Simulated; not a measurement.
Sensitivity of the gradients in H₂WO₄ to the input

Cell: a computed structure from the Materials Project (it need not be an observed phase), taken as it stands.

Space group Pnma (No. 62); a = 10.9769, b = 5.4555, c = 5.2464 Å.

| site | Wyckoff | site symmetry | x | y | z |
| --- | --- | --- | --- | --- | --- |
| H1 | 4c | .m. | 0.4908 | 0.7500 | 0.0804 |
| H5 | 4c | .m. | 0.5242 | 0.2500 | 0.2277 |
| W | 4c | .m. | 0.2247 | 0.7500 | 0.0125 |
| O13 | 4c | .m. | 0.5668 | 0.7500 | 0.4197 |
| O16 | 4c | .m. | 0.4330 | 0.7500 | 0.9366 |
| O17 | 8d | 1 | 0.7254 | 0.9997 | 0.7475 |

One atom of each set is listed.

Reference run. All values are calculated (DFT, PBE, plane waves and PAW, scalar-relativistic, 420 eV cutoff, Γ-centred 2×4×4 k-points, Fermi–Dirac smearing 0.02 eV), not measured.

**Question.** The input is changed as follows: `basis.ecutwfc`: not typed → 25.7 Ry; `scf.mixing.algorithm`: not typed → anderson; `scf.mixing.beta`: not typed → 0.7. What happens to V_zz (10²¹ V/m²) and η?

**Answer.** 

| site | V_zz reference | η reference | V_zz changed | η changed |
| --- | --- | --- | --- | --- |
| H1 | 3.50 | 0.15 | 3.48 | 0.14 |
| H5 | 3.68 | 0.14 | 3.66 | 0.15 |
| W | 20.4 | 0.37 | 20.2 | 0.38 |
| O13 | -1.83 | 0.86 | -1.80 | 0.85 |
| O16 | -16.50 | 0.59 | -16.31 | 0.59 |
| O17 | 5.23 | 0.27 | 5.13 | 0.28 |

The largest change of V_zz is on W, from 20.4 to 20.2. In per cent, |V_zz| changes by -1 on H, -1 on W, -2 to -1 on O (all sites that start above 0.5). SCF iterations: 9 and 9. New warnings: cutoff below recommended. In the changed run the cutoff of 350 eV lies below the one recommended for these PAW files, yet the gradients stay close to the reference.

On the reference run: At this cell the principal stresses reach 5 GPa in size with PBE, which can matter for small gradients. The largest force is 1.4 eV/Å, so the atoms aren't at the calculated equilibrium and relaxing them would move these values. Without spin–orbit coupling the gradients at and beside W can be off by some per cent, at some sites by more. The lattice is static: at room temperature water may turn and average the couplings of its hydrogen.

Run times: of two timed runs behind this (inputs of 28 atoms), the shorter took 48 s of wall time and the longer 57 s, on one thread of Intel Xeon Platinum 8259CL (Skylake/Cascade Lake). Launch command: `dft run input.yaml --threads 1 --pin off --max-ram 2560MiB --backend cpu --events-out ev --progress --plain --runs-dir out`. The hosts were shared, and the program was a development build.
